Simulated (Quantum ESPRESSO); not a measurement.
The system is CeSb.

```
Ce Sb
1.0
     0.00000    3.19950    3.19950
     3.19950    0.00000    3.19950
     3.19950    3.19950    0.00000
Ce Sb
1 1
Cartesian
  0.0000 0.0000 0.0000
  3.1995 3.1995 3.1995
```

```yaml
Program: Quantum ESPRESSO 7.5
Task: single point
Functional: PBEsol
Potentials_or_basis: SSSP 1.3 efficiency PBE
Cutoff: 748 eV
Density_cutoff: 5987 eV
k_mesh: 7 × 7 × 7
Occupations: fermi-dirac, width 0.05 eV
Spin: collinear spin, ferromagnetic start
Starting_moments: "[1.0, 0.0] μB"
```

On this cell: pressure -3.2 GPa; largest force zero by symmetry; net moment 0.83 μB per cell; site moments Ce +0.79; Sb -0.03 μB; band gap on the k mesh none (metal or under the smearing width).

The same run follows on a disturbed copy (atoms moved at random, drawn with an rms of 0.05 Å):

```xyz
2
Lattice="0.0000 3.1995 3.1995 3.1995 0.0000 3.1995 3.1995 3.1995 0.0000" Properties=species:S:1:pos:R:3 pbc="T T T"
Ce   -0.0452    0.0227    0.0459
Sb    3.1743    3.1455    3.2167
```

**Question.** What does the disturbed cell give?

**Answer.** The energy (extrapolated to zero smearing) moves by +8.2 meV/atom; pressure -3.1 GPa; largest force 0.389 eV/Å; net moment 0.84 μB per cell; site moments Ce +0.79; Sb -0.03 μB; band gap on the k mesh none (metal or under the smearing width).

Forces in eV/Å, atoms in the order of the input:
```
Ce   0.091 -0.355 -0.131
Sb  -0.091  0.355  0.131
```

Stress tensor (GPa, compression positive):
```
-3.17  0.03  0.01
 0.03 -2.84 -0.05
 0.01 -0.05 -3.15
```

Caveats: the potentials were made for another functional, which shifts forces and pressure; the magnetic or orbital state may not be the lowest; spin-orbit coupling is left out, which moves the levels of the heavy elements; without U or exact exchange the f levels are misplaced, which can close gaps and shift moments and volumes.

Of two timed runs behind this (PBEsol single point; inputs of 2 atoms), the shorter took 2.5 min of wall time and the longer 24 min, on 2 MPI ranks of Arm Neoverse V1. Launch command of the longer: `OMP_NUM_THREADS=1 mpirun -n 2 pw.x -nk 2 -in pw.in > pw.out`. The hosts were shared, so the times are rough.
